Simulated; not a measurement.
Field gradients against strain in CsAu

```yaml
crystal:
  lattice:
    - [4.25800, 0.00000, 0.00000]
    - [0.00000, 4.25800, 0.00000]
    - [0.00000, 0.00000, 4.25800]
  atoms:
    - { symbol: Cs, position: [0.50000, 0.50000, 0.50000] }
    - { symbol: Au, position: [0.00000, 0.00000, 0.00000] }
```

Atom numbers follow the list: Cs1, Au2.

Structure: COD 1517937, as refined from experiment and not relaxed.

All numbers below come from DFT, PBEsol, all-electron PAW with datasets made for the crystal, scalar-relativistic.

Numerical set-up: a Γ-centred 10×10×10 k mesh, Fermi–Dirac smearing of 0.05 eV, cutoff 240 eV (chosen by the program for this cell), no spin polarisation.

The strain is applied along the Cartesian axes of the cell as listed (the other components stay zero). Fractional coordinates are held (clamped ions).

The columns are Cartesian components of the electric field gradient at the nuclei, in 10²¹ V/m².

No spin–orbit coupling: at heavy atoms the gradients can be off by tens of per cent for that reason.

Only quantities that a quadratic follows smoothly over the whole series are listed; rougher ones are left out.

```csv
εzz,Vzz at Cs1,Vzz at Au2
-0.0200,0.92,-0.92
-0.0100,0.46,-0.45
0.0000,0.00,0.00
0.0200,-0.88,0.85
```

Problem. Fit the series and give the gradient–strain slopes.

Solution. Least-squares fits y = p0 + p1 x + p2 x² to the rows give Vzz at Cs1: p1 = -45, p2 = 45; Vzz at Au2: p1 = 44.2, p2 = -89. The slopes p1 are in 10²¹ V/m² per unit strain, for clamped ions.

Problem. One run, at εzz = 0.0100, is withheld. Predict its row.

Solution. The fits give -0.44, 0.43; the run gave -0.44, 0.43.

Timing: 5 timed runs behind this (inputs of 2 atoms) took 15 to 19 s of wall time each (median 16 s), on one thread of Arm Neoverse V2. Launch command: `dft run input.yaml --threads 1 --pin off --max-ram 3072MiB --backend cpu --events-out ev --progress --plain --runs-dir out`. The hosts were shared, so the times are rough. The program was a development build.
